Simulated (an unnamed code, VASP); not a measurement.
ZnAu: VASP beside the unnamed code

```xyz
2
Lattice="2.7988 0.0000 0.0000 0.0000 2.7988 0.0000 0.0000 0.0000 3.5486" Properties=species:S:1:pos:R:3 pbc="T T T"
Zn    1.3994    1.3994    1.7743
Au    0.0000    0.0000    0.0000
```

Alike in both runs: task relaxation of cell and atoms; functional PBE; k mesh 8 × 8 × 6; occupations gaussian, width 0.1 eV; no spin polarisation.

|  | VASP | unnamed code |
| --- | --- | --- |
| version | VASP 6.6.1 | unnamed code |
| potentials or method | VASP PAW PBE potentials, release 64 (Zn, Au) | scalar-relativistic, plane waves, PAW |
| plane-wave cutoff (eV) | 600 | 420 |
| valence electrons in the cell | 23 | 31 |

```tsv
	VASP	unnamed code	unnamed code less VASP
gap on the k mesh at the Fermi level, each at its own relaxed structure (eV)	none	none	-
relaxed volume (Å³/atom)	16.29	16.22	-0.075
relaxed cell length with the largest relative difference (Å)	3.738	3.698	-0.0402
energy change over the relaxation (meV/atom)	-170	-168	+1.5
```

A gap of «none» marks a metal or a gap that the smearing closes. The two sets of potentials don't hold the same shells in valence.

Caveats: the volume moved by over 15 %. Spin-orbit coupling is left out, which matters for the levels of Au. Zero-point motion and thermal expansion aren't in these numbers.
